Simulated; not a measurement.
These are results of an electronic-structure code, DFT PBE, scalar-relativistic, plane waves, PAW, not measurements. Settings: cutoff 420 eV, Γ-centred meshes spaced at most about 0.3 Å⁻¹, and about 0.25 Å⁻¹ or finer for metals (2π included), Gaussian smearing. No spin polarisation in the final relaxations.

These are static total energies at zero pressure.

Two relaxed structures of GaS:

A.

```cif
data_structure
_symmetry_space_group_name_H-M 'P6_3/mmc'
_symmetry_Int_Tables_number 194
_cell_length_a 3.6300
_cell_length_b 3.6300
_cell_length_c 17.7755
_cell_angle_alpha 90.000
_cell_angle_beta 90.000
_cell_angle_gamma 120.000
_cell_volume 202.85
loop_
_atom_site_label
_atom_site_type_symbol
_atom_site_symmetry_multiplicity
_atom_site_Wyckoff_symbol
_atom_site_fract_x
_atom_site_fract_y
_atom_site_fract_z
_atom_site_occupancy
Ga1 Ga 4 f 0.33333 0.66667 0.18048 1
S1 S 4 f 0.33333 0.66667 0.61957 1
```

B.

```cif
data_structure
_symmetry_space_group_name_H-M 'Cmcm'
_symmetry_Int_Tables_number 63
_cell_length_a 3.6311
_cell_length_b 13.0599
_cell_length_c 3.6525
_cell_angle_alpha 90.000
_cell_angle_beta 90.000
_cell_angle_gamma 90.000
_cell_volume 173.20
loop_
_atom_site_label
_atom_site_type_symbol
_atom_site_symmetry_multiplicity
_atom_site_Wyckoff_symbol
_atom_site_fract_x
_atom_site_fract_y
_atom_site_fract_z
_atom_site_occupancy
Ga1 Ga 4 c 0.50000 0.83841 0.75000 1
S1 S 4 c 0.50000 0.64240 0.75000 1
```

Question: Which is lower in energy, and by how much?

Answer: A is lower, by 0.32 eV/atom. A has space group P6_3/mmc (No. 194), 25.4 Å³/atom and a gap of 2.02 eV on its mesh; B has space group Cmcm (No. 63), 21.7 Å³/atom and no gap. Counting S atoms around Ga (those within 1.25 times the shortest such distance or 1.15 times the sum of covalent radii, 1.27 where that leaves under three), A has Ga 3 and B has Ga 5. In A, Ga has 3 S at 2.36 Å and 1 Ga at 2.47 Å; S is surrounded by 3 Ga at 2.36 Å. In B, Ga is surrounded by 5 S at 2.56–2.59 Å; around S lie 5 Ga at 2.56–2.59 Å. Origin: A is a cell as deposited in COD, relaxed; B was invented.

No dispersion correction is applied, so the spacing and binding between layers, chains or molecules are poorly described (P6_3/mmc, Cmcm), and this can change margins and order among such cells. Kohn–Sham gaps at this level usually fall short of measured ones. Cells relaxed within their symmetry can be saddle points.

Run times: of two of the runs behind this (PBE cell relaxation; inputs of 4 to 8 atoms), the shorter took 72 s of wall time and the longer 6.1 min, on one thread of Intel Xeon Platinum 8259CL (Skylake/Cascade Lake). Launch command: `dft run input.yaml --threads 1 --pin off --max-ram 2560MiB --backend cpu --events-out ev --progress --plain --runs-dir out`. The hosts were shared, and the program was a development build.
